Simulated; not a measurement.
## Strain response of TiRh

Level of theory: DFT PBE, scalar-relativistic, plane waves, PAW. Run with 420 eV cutoff, 14×14×12 k-mesh, Gaussian smearing of 0.10 eV, no spin polarisation.

Reference structure (relaxed):

```
Ti Rh
1.0
     2.96601    0.00000    0.00000
     0.00000    2.96601    0.00000
     0.00000    0.00000    3.40660
Ti Rh
1 1
Cartesian
  1.4830 1.4830 1.7033
  0.0000 0.0000 0.0000
```

Deformation: shear that moves c along a by the strain times its height over the a-b plane, the cell held and the atoms relaxed, all within the symmetry that the strain leaves. Energies are extrapolated to zero smearing.

```csv
strain (%),ΔE (meV/atom),a (Å),b (Å),c (Å)
+0.0,0.0,2.966,2.966,3.407
+1.0,0.2,2.966,2.966,3.407
+2.0,0.9,2.966,2.966,3.407
+3.0,1.9,2.966,2.966,3.408
+4.0,3.4,2.966,2.966,3.409
+6.0,7.7,2.966,2.966,3.413
```

(1) What stiffness (1/V) d²E/dε² at zero strain does a cubic fit over all points give?

Results:

(1) A cubic fit gives (1/V) d²E/dε² = 44 GPa at zero strain (the shear constant for this plane and direction).

Timing: 6 of the runs behind this (PBE single point; inputs of 2 atoms) needed 5.9 to 15 s of wall time each (median 14 s), on one thread (processor not recorded). Launch command: `dft run input.yaml --threads 1 --pin off --max-ram 1331MiB --backend cpu --events-out ev --progress --plain --runs-dir out`. The program was a development build.
